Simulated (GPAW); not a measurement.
# InGaN2 (P3m1) in GPAW: convergence with basis set

Aim: find how far basis set must go before the results for InGaN2 settle, at PBE. This setting moves, with any that are tied to it; all else stays.

All numbers are computed with GPAW 26.7.0; they aren't measurements. Logs are shortened: lines on timing, memory, paths and dates and some standing lists are left out, and cuts for length are marked. The log counts tension as positive stress, the text compression.

## (1) Starting point

Symmetry: P3m1, No. 156, trigonal system. The conventional cell has a = 3.399 Å, b = 3.399 Å, c = 5.552 Å, α = 90.00°, β = 90.00°, γ = 120.00°. Around In (site symmetry 3m) lie 4 N at 2.13 to 2.20 Å. Ga (site symmetry 3m) is surrounded by 4 N at 1.94 to 2.05 Å. N (site symmetry 3m) is surrounded by 3 Ga at 2.05 Å and 1 In at 2.20 Å. N (site symmetry 3m) has 1 Ga at 1.94 Å and 3 In at 2.13 Å as nearest neighbours.

The cell comes from a database or a generator and needn't be the stable form of this composition.

## (2) With basis set lcao:sz(dzp)

The input, run.py:

```python
from ase.dft.bandgap import bandgap
from ase.io import read, write
from gpaw import GPAW

atoms = read('POSCAR')

calc = GPAW(mode='lcao',
            h=0.16,
            basis='sz(dzp)',
            xc='PBE',
            kpts={'size': (6, 6, 3), 'gamma': True},
            occupations={'name': 'fermi-dirac', 'width': 0.05},
            convergence={'density': 1e-05, 'energy': 1e-05},
            maxiter=100,
            txt='gpaw.txt')
atoms.calc = calc
energy = atoms.get_potential_energy()
forces = atoms.get_forces()
calc.write('gs.gpw')
write('result.traj', atoms)
print(f'Energy: {energy:.6f} eV')
print('Forces (eV/A):')
print(forces.round(4))
print('Fermi level:', round(calc.get_fermi_level(), 4), 'eV')
print(f'Gap: {bandgap(calc)[0]:.4f} eV, direct: {bandgap(calc, direct=True)[0]:.4f} eV')
```

The input, POSCAR:

```
InGaN2
1.0
    3.3992882054      0.0000000000      0.0000000000
   -1.6996441027      2.9438699407      0.0000000000
    0.0000000000      0.0000000000      5.5516130000
In Ga N
1 1 2
Direct
    0.0000000000      0.0000000000      0.9984020000
    0.6666666667      0.3333333333      0.4953560000
    0.0000000000      0.0000000000      0.6022240000
    0.6666666667      0.3333333333      0.1456170000
```

Potentials or basis: GPAW PAW data sets (gpaw-data 1.2.1), lcao:sz(dzp).

Started as:

```bash
$ OMP_NUM_THREADS=1 python run.py
```

gpaw.txt:

```text
__  _  _
 | _ |_)|_||  |
 |__||  | ||/\| - 26.7.0

Input parameters:
  mode=LCAO(),
  basis={'default': 'sz(dzp)'},
  convergence={'density': 1e-05, 'energy': 1e-05},
  h=0.16,
  kpts=MonkhorstPack(size=(6, 6, 3), gamma=True),
  maxiter=100,
  occupations=Occupations(name='fermi-dirac', width=0.05),
  xc=XC(name='PBE')

       In

       N    Ga

            N

Atoms  # Å, Bohr magnetons
|   | symbol |        x |        y |        z |    initial magnetic moments |
|---|--------|----------|----------|----------|-----------------------------|
| 0 |     In | 0.000000 | 0.000000 | 5.542742 | ( 0.0000,  0.0000,  0.0000) |
| 1 |     Ga | 1.699644 | 0.981290 | 2.750025 | ( 0.0000,  0.0000,  0.0000) |
| 2 |      N | 0.000000 | 0.000000 | 3.343315 | ( 0.0000,  0.0000,  0.0000) |
| 3 |      N | 1.699644 | 0.981290 | 0.808409 | ( 0.0000,  0.0000,  0.0000) |

Unit cell  # Å
| periodic |         x |        y |        z |  lengths |     angles |
|----------|-----------|----------|----------|----------|------------|
|      yes |  3.399288 | 0.000000 | 0.000000 | 3.399288 |  90.000000 |
|      yes | -1.699644 | 2.943870 | 0.000000 | 3.399288 |  90.000000 |
|      yes |  0.000000 | 0.000000 | 5.551613 | 5.551613 | 120.000000 |

Number of symmetries: 6
Symmetry operations  # r_c * U_cc + t_c -> r_c
|   | kind |            matrix            |
|---|------|------------------------------|
| 0 |  σ   |  1, 1, 0,  0,-1, 0,  0, 0, 1 |
| 1 |  E   |  1, 0, 0,  0, 1, 0,  0, 0, 1 |
| 2 |  C3  |  0, 1, 0, -1,-1, 0,  0, 0, 1 |
| 3 |  σ   |  0,-1, 0, -1, 0, 0,  0, 0, 1 |
| 4 |  σ   | -1, 0, 0,  1, 1, 0,  0, 0, 1 |
| 5 |  C3  | -1,-1, 0,  1, 0, 0,  0, 0, 1 |

BZ-sampling:
  Number of BZ points: 108
  Number of IBZ points: 17

  Monkhorst-Pack size: [6, 6, 3]
  Monkhorst-Pack shift: [0.08333333333333333, 0.08333333333333333, 0.0]

K-points  # in reciprocal-cell coordinates
|     |                                coordinates |     weight |
|-----|--------------------------------------------|------------|
|   0 | (  0.00000000,   0.00000000,   0.00000000) | 0.00925926 |
[... 338 lines left out ...]
  Old densities: 10
  SVD Regularization: 0.005
  Good broyden scale: 1.0
  Trust region scale: 1.0
  Backstep threshold: 4.0
  History deletion threshold: 6.0
  Fourier metric: weight=20.0, sigma=0.015

occupation numbers:
  Fermi-Dirac:
    width: 0.0500  # eV

FastPoissonSolver using
    Stencil: 8*3+1=25 point O(h^6) finite-difference Laplacian
    FFT axes: [np.int64(0), np.int64(1), np.int64(2)]
    FST axes: []

xc functional:
  name: PBE with 2 nearest neighbor stencil
interpolation: tri-quintic # 5. degree polynomial

convergence criteria:
[... 6 lines left out ...]
|iter     | |      energy | eigst |  dens |
|---------|-|-------------|-------|-------|
|iter:   1| |  -23.349142 |      c|       |
|iter:   2| |  -22.628782 |      c| -0.82 |
|iter:   3| |  -20.664350 |      c| -0.87 |
|iter:   4| |  -20.657720 |      c| -1.65 |
|iter:   5| |  -20.659166 |      c| -1.88 |
|iter:   6| |  -20.655641 |      c| -2.39 |
|iter:   7| |  -20.655620 |      c| -3.38 |
|iter:   8| |  -20.655619c|      c| -4.10 |
|iter:   9| |  -20.655620c|      c| -4.63 |
|iter:  10| |  -20.655620c|      c| -5.44c|

Converged in 10 steps
Energy contributions relative to reference atoms: (reference = -215823.534198)

Energy contributions:
  Kinetic:          96.288362
  Coulomb:         -85.874525
  Zero:              0.456896
  External:          0.000000
  Xc:              -31.525980
  Entropy:          -0.000745
  Spinorbit:         0.000000
  ----------------------------
  Free energy:     -20.655992
  Extrapolated:    -20.655620

dipole moment: (-7.823560, -18.216387, 17.643459)  # |e|*Ang

Fermi level: 6.796
Eigenvalues  # (at kpt = [0.000, 0.000, 0.000])
| band index |      eig [eV] | occ [0-2] |
|------------|---------------|-----------|
|          0 |        -8.722 |     2.000 |
|        ... |               |           |
|          5 |        -6.022 |     2.000 |
|          6 |        -5.273 |     2.000 |
|          7 |        -0.012 |     2.000 |
|          8 |         5.306 |     2.000 |
|          9 |         5.311 |     2.000 |
|         10 |         6.271 |     2.000 |
|         11 |         6.645 |     1.906 |
|         12 |         6.652 |     1.893 |
|         13 |         6.901 |     0.217 |
|         14 |        10.097 |     0.000 |
|         15 |        14.579 |     0.000 |
|         16 |        16.208 |     0.000 |
|         17 |        16.209 |     0.000 |
|         18 |        17.576 |     0.000 |
|         19 |        18.442 |     0.000 |

Gap: 0.249 eV
Transition (v -> c):
  (s=0, k=0, n=12, [0.00, 0.00, 0.00]) -> (s=0, k=0, n=13, [0.00, 0.00, 0.00])
No difference between direct/indirect transitions

Forces  # eV/Ang
|        x |        y |        z |
|----------|----------|----------|
| -0.00000 | -0.00000 |  0.04345 |  # In   0
|  0.00000 |  0.00000 |  0.33762 |  # Ga   1
| -0.00000 | -0.00000 |  0.54415 |  # N    2
|  0.00000 |  0.00000 | -0.83813 |  # N    3

# Writing to gs.gpw (mode='')
```

stdout:

```text
Energy: -20.655620 eV
Forces (eV/A):
[[-0.     -0.      0.0434]
 [ 0.      0.      0.3376]
 [-0.     -0.      0.5441]
 [ 0.      0.     -0.8381]]
Fermi level: 6.7957 eV
Gap: 0.2490 eV, direct: 0.2490 eV
```

Run time: 59 s. Hardware: 1 thread of AMD EPYC 7B13 (Zen 3), shared host; peak memory 0.22 GiB.

Results:

```
Free energy            : -20.6560 eV
Band gap on the k mesh : 0.25 eV, direct
```

## (3) With basis set lcao:szp(dzp)

run.py: that of step 2 with these lines changed.

```diff
@@ -8,3 +8,3 @@
             h=0.16,
-            basis='sz(dzp)',
+            basis='szp(dzp)',
             xc='PBE',
```

POSCAR is that of step 2.

Potentials or basis: GPAW PAW data sets (gpaw-data 1.2.1), lcao:szp(dzp).

Started as:

```bash
$ OMP_NUM_THREADS=1 python run.py
```

It took 4.2 min on 1 thread of AMD EPYC 7B13 (Zen 3), shared host; peak memory 0.26 GiB.

What came out:

| Quantity | Value |
| --- | --- |
| Free energy | -21.2326 eV |
| Band gap on the k mesh | 0.41 eV, direct |

## (4) With basis set lcao:dz(dzp)

run.py: that of step 3 with these lines changed.

```diff
@@ -8,3 +8,3 @@
             h=0.16,
-            basis='szp(dzp)',
+            basis='dz(dzp)',
             xc='PBE',
```

POSCAR is that of step 3.

Potentials or basis: GPAW PAW data sets (gpaw-data 1.2.1), lcao:dz(dzp).

Started as:

```bash
$ OMP_NUM_THREADS=1 python run.py
```

Wall time 84 s (1 thread of AMD EPYC 7B13 (Zen 3), shared host); peak memory 0.23 GiB.

Results:

| Item | Value |
| --- | --- |
| Free energy | -21.3872 eV |
| Band gap on the k mesh | 0.23 eV, direct |

## (5) With basis set lcao:dzp

run.py: that of step 4 with these lines changed.

```diff
@@ -8,3 +8,3 @@
             h=0.16,
-            basis='dz(dzp)',
+            basis='dzp',
             xc='PBE',
```

POSCAR is that of step 4.

Potentials or basis: GPAW PAW data sets (gpaw-data 1.2.1), lcao:dzp.

Started as:

```bash
$ OMP_NUM_THREADS=1 python run.py
```

It took 5.2 min on 1 thread of AMD EPYC 7B13 (Zen 3), shared host; peak memory 0.3 GiB.

Results (log left out):

* Free energy: -21.6511 eV
* Band gap on the k mesh: 0.23 eV, direct

## (6) With basis set fd

run.py: that of step 5 with these lines changed.

```diff
@@ -6,5 +6,4 @@
 
-calc = GPAW(mode='lcao',
+calc = GPAW(mode='fd',
             h=0.16,
-            basis='dzp',
             xc='PBE',
@@ -12,2 +11,3 @@
             occupations={'name': 'fermi-dirac', 'width': 0.05},
+            nbands=25,
             convergence={'density': 1e-05, 'energy': 1e-05},
```

POSCAR is that of step 5.

Potentials or basis: GPAW PAW data sets (gpaw-data 1.2.1), fd.

Started as:

```bash
$ OMP_NUM_THREADS=1 python run.py
```

Run time: 58 s. Hardware: 1 thread of AMD EPYC 7B13 (Zen 3), shared host; peak memory 0.35 GiB.

The run converged. Its results:

```yaml
Free_energy: -22.9701 eV
Band_gap_on_the_k_mesh: 0.25 eV, direct
```

## (7) With basis set pw

run.py: that of step 6 with these lines changed.

```diff
@@ -2,3 +2,4 @@
 from ase.io import read, write
-from gpaw import GPAW
+from ase.units import GPa
+from gpaw import GPAW, PW
 
@@ -6,4 +7,3 @@
 
-calc = GPAW(mode='fd',
-            h=0.16,
+calc = GPAW(mode=PW(800),
             xc='PBE',
@@ -18,2 +18,3 @@
 forces = atoms.get_forces()
+stress = atoms.get_stress()
 calc.write('gs.gpw')
@@ -23,2 +24,3 @@
 print(forces.round(4))
+print('Stress (GPa):', (stress / GPa).round(3))
 print('Fermi level:', round(calc.get_fermi_level(), 4), 'eV')
```

POSCAR is that of step 6.

Potentials or basis: GPAW PAW data sets (gpaw-data 1.2.1), pw.

Started as:

```bash
$ OMP_NUM_THREADS=1 python run.py
```

It took 19 s on 1 thread of AMD EPYC 7B13 (Zen 3), shared host; peak memory 0.19 GiB.

It converged, with:

```
Free energy            : -22.9001 eV
Pressure               : 1.1 GPa
Largest force          : 0.558 eV/Å
Band gap on the k mesh : 0.25 eV, direct
```

## (8) Result

```csv
basis set,"energy less the tightest run, at zero smearing (meV/atom)",gap on the mesh (eV),SCF cycles,CPU time (s),peak memory (GiB)
lcao:sz(dzp),561.03,0.249,10,59,0.22
lcao:szp(dzp),416.82,0.405,11,250,0.26
lcao:dz(dzp),378.24,0.230,10,84,0.23
lcao:dzp,312.25,0.230,11,310,0.3
fd,-17.50,0.252,13,58,0.35
pw,0.00,0.245,11,19,0.19
```

Against the tightest run, the gap on the mesh stays within 0.01 eV from fd on. Not settled before the last step: the energy (to 1 meV/atom). The tightest run that finished is the yardstick and may itself not be fully converged.

Caveats: spin-orbit coupling is left out, which moves the levels of the heavy elements.
